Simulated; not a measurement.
The system is ZnPS3.

```
Zn S P
1.0
     3.00539   -5.20512    0.00000
     3.00539    5.20512    0.00000
    -1.98559    0.00000    7.22470
Zn S P
2 6 2
Cartesian
  3.0054 1.7381 0.0000
  3.0054 -1.7381 0.0000
  3.0364 -1.7120 5.6078
  0.9888 -1.7120 1.6169
  -0.0091 0.0000 5.6093
  4.0342 0.0000 1.6154
  0.9888 1.7120 1.6169
  3.0364 1.7120 5.6078
  0.0011 0.0000 1.1055
  4.0241 0.0000 6.1192
```

The cell is a database's computed one.

```yaml
Program: an electronic-structure code
Task: single point
Functional: PBEsol
Potentials_or_basis: built-in PAW
Cutoff: "420 eV (not typed: the program's choice for these potentials)"
k_mesh: 5 × 5 × 4
Occupations: fermi-dirac, width 0.05 eV
Spin: no spin polarisation
```

On this cell: pressure -2.2 GPa; largest force 0.224 eV/Å; band gap on the k mesh 1.97 eV, indirect (least direct gap 2.31 eV).

The same run follows on a disturbed copy (atoms moved at random, drawn with an rms of 0.05 Å):

```
Zn S P
1.0
     3.00539   -5.20512    0.00000
     3.00539    5.20512    0.00000
    -1.98559    0.00000    7.22470
Zn S P
2 6 2
Direct
  0.33917 0.66482 0.99668
  0.66687 0.33770 0.00731
  0.91614 0.59287 0.77172
  0.39463 0.06842 0.22062
  0.25538 0.25357 0.78110
  0.74526 0.74141 0.21959
  0.07930 0.41255 0.22046
  0.59528 0.92653 0.77781
  0.04108 0.04321 0.15316
  0.96016 0.95805 0.85478
```

What does the disturbed cell give?

The energy moves by +13.6 meV/atom; pressure -1.6 GPa; largest force 1.781 eV/Å; band gap on the k mesh 1.96 eV, indirect (least direct gap 2.26 eV).

Forces on the atoms (eV/Å):
```
Zn  -0.053  0.233 -0.189
Zn   0.007 -0.303 -0.251
S    0.308  0.200  0.575
S    0.144 -0.160  0.021
S    0.752 -0.017 -0.060
S   -0.839  0.235  0.324
S   -0.490 -0.445 -0.227
S    0.271 -0.295  0.522
P    1.398  0.336  0.224
P   -1.498  0.216 -0.939
```

Stress tensor (GPa, compression positive):
```
-1.27 -0.48 -0.63
-0.48 -3.15 -0.21
-0.63 -0.21 -0.44
```

Caveats: odd divisions of the mesh miss points on the zone boundary, where band edges often lie, so the gap on the mesh can be too wide; the PAW data sets come from PBE, with cores solved anew for the run's functional, which leaves a small shift of forces and pressure.

A k mesh can miss the band edges.

Timing: of two timed runs behind this (PBEsol single point; inputs of 10 atoms), the shorter needed 4.6 s of wall time and the longer 17 s, on 4 threads of Arm Neoverse V2. Launch command: `dft run input.yaml --threads 4 --pin off --max-ram 11264MiB --backend cpu --events-out ev --progress --plain --runs-dir out`. The hosts were shared, so the times are rough. The program was a development build.
